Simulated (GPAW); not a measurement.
Set up this calculation in GPAW 26.7.0, as an ASE script.

```yaml
Task: relaxation of cell and atoms
Functional: PW91
Potentials_or_basis: PAW data sets generated in the run's folder for this functional
Cutoff: 600 eV
Basis: pw
k_mesh: 7 × 7 × 4
Occupations: fermi-dirac, width 0.05 eV
Spin: no spin polarisation
Maxiter: 150
Optimizer: BFGS
Fmax: 0.05 eV/Å
Max_steps: 100
Convergence: density=1e-06 energy=1e-06 eigenstates=1e-10
```

The structure of TaS2 lies in TaS2.xyz:

```xyz
3
Lattice="3.3500000000 0.0000000000 0.0000000000 -1.6750000000 2.9011851027 0.0000000000 0.0000000000 0.0000000000 5.8600000000" Properties=species:S:1:pos:R:3 pbc="T T T"
Ta     0.0000000000      0.0000000000      0.0000000000
S      1.6750000002      0.9670617008      4.3950000000
S     -0.0000000002      1.9341234019      1.4650000000
```

One way to write it, as run:

run.py

```python
from ase.filters import FrechetCellFilter
from ase.io import read, write
from ase.optimize import BFGS
from gpaw import GPAW, PW, setup_paths

setup_paths.insert(0, '.')

atoms = read('TaS2.xyz')

calc = GPAW(mode=PW(600),
            xc='GGA_X_PW91+GGA_C_PW91',
            kpts={'size': (7, 7, 4), 'gamma': True},
            occupations={'name': 'fermi-dirac', 'width': 0.05},
            nbands=25,
            convergence={'density': 1e-06, 'energy': 1e-06, 'eigenstates': 1e-10},
            maxiter=150,
            txt='gpaw.txt')
atoms.calc = calc
opt = BFGS(FrechetCellFilter(atoms), trajectory='relax.traj', logfile='-')
done = opt.run(fmax=0.05, steps=100)
calc.write('gs.gpw')
write('result.traj', atoms)
print('Converged:', done)
print('Cell:', atoms.cell.cellpar().round(4))
print('Volume:', round(atoms.get_volume(), 4))
print(atoms.get_scaled_positions().round(5))
```

Potentials or basis: PAW data sets generated in the run's folder for this functional, pw.

Launch:

```console
$ gpaw-setup -f GGA_X_PW91+GGA_C_PW91 S Ta
$ OMP_NUM_THREADS=1 python run.py
```

It gave:

```yaml
Relaxed_volume: 20.96 Å³/atom
Relaxed_cell: a = 3.380 Å, b = 3.380 Å, c = 6.353 Å, α = 90.00°, β = 90.00°, γ = 120.00°
Space_group_after_relaxing_to_0.05_Å: P-3m1 (No. 164)
Energy_gained_by_relaxing: 42.3 meV/atom
Ionic_steps: 10
Pressure_after_relaxing: 0.1 GPa
Largest_force_after_relaxing: 0.017 eV/Å
Band_gap_on_the_k_mesh: none (metal or under the smearing width)
```

Caveat: the real-space grid changes only in steps as the cell moves; this functional lacks dispersion, which binds the layers, so the pressure and a relaxed spacing across them are unreliable; the volume moved by +10 % from the deposited cell, more than functionals usually miss.

Run time: 3.5 min on 1 thread of Arm Neoverse V2 (shared host), peak memory 0.32 GiB.
